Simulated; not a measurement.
Crystal: Cr2GeC.

```
Ge Cr C
1.0
     2.98202    0.00000    0.00000
    -1.49101    2.58250    0.00000
     0.00000    0.00000   12.21743
Ge Cr C
2 4 2
Direct
  0.33333 0.66667 0.75000
  0.66667 0.33333 0.25000
  0.66667 0.33333 0.91122
  0.33333 0.66667 0.08878
  0.33333 0.66667 0.41122
  0.66667 0.33333 0.58878
  0.00000 0.00000 0.00000
  0.00000 0.00000 0.50000
```

The cell comes from a database or a generator and needn't be the stable form of this composition.

| Item | Value |
| --- | --- |
| Program | unnamed code |
| Task | single point |
| Functional | PBEsol |
| Potentials or basis | built-in PAW |
| Cutoff | 420 eV (not typed: the program's choice for these potentials) |
| k mesh | 10 × 10 × 3 |
| Occupations | fermi-dirac, width 0.05 eV |
| Spin | collinear spin, ferromagnetic start |
| Starting moments | [0.0, 0.0, 3.0, 3.0, 3.0, 3.0, 0.0, 0.0] μB |

On this cell: pressure -16.9 GPa; largest force 1.177 eV/Å; net moment 0.00 μB per cell; site moments Ge +0.02, -0.02; Cr -0.84, +0.84; C -0.00 μB; band gap on the k mesh none (metal or under the smearing width).

The same run follows on a disturbed copy (atoms moved at random, drawn with an rms of 0.05 Å):

```xyz
8
Lattice="2.9820 0.0000 0.0000 -1.4910 2.5825 0.0000 0.0000 0.0000 12.2174" Properties=species:S:1:pos:R:3 pbc="T T T"
Ge   -0.0148    1.7726    9.1999
Ge    1.5011    0.9096    3.0350
Cr    1.4260    0.8719   11.1101
Cr   -0.0468    1.7366    1.0784
Cr   -0.0011    1.7179    5.0378
Cr    1.4461    0.8718    7.1480
C    -0.0177    0.0536   -0.0195
C    -0.0004    0.0020    6.1318
```

What changes?

The energy (extrapolated to zero smearing) moves by +3.6 meV/atom; pressure -16.1 GPa; largest force 1.524 eV/Å; net moment 0.04 μB per cell; site moments Ge +0.02, -0.02; Cr -0.75, +0.84, +0.82, -0.84; C -0.00, +0.00 μB; band gap on the k mesh none (metal or under the smearing width).

Forces in eV/Å, atoms in the order of the input:
```
Ge  -0.086 -0.103 -0.537
Ge  -0.098 -0.107  0.236
Cr   0.397  0.323  1.435
Cr   0.220  0.279 -1.336
Cr  -0.029  0.103  0.850
Cr   0.396 -0.042 -0.378
C   -0.467 -0.500  0.147
C   -0.333  0.047 -0.416
```

Stress tensor (GPa, compression positive):
```
-15.70   0.09   0.35
  0.09 -15.65  -0.18
  0.35  -0.18 -16.88
```

Caveats: the PAW data sets come from PBE, with cores solved anew for the run's functional, which leaves a small shift of forces and pressure; the starting moments weren't kept; so large a pressure means that the cell lies far from this level's equilibrium, or that cutoff or potentials fall short (some runs); forces of over 1 eV/Å show positions far from the minimum, so gaps and moduli don't describe the material at rest (some runs).

Cost: of two timed runs behind this (PBEsol single point; inputs of 8 atoms), the shorter took 66 s of wall time and the longer 4.7 min, on 4 threads of Arm Neoverse V1. Launch command: `dft run input.yaml --threads 4 --pin off --max-ram 11264MiB --backend cpu --events-out ev --progress --plain --runs-dir out`. The hosts were shared, so the times are rough. The program was a development build.
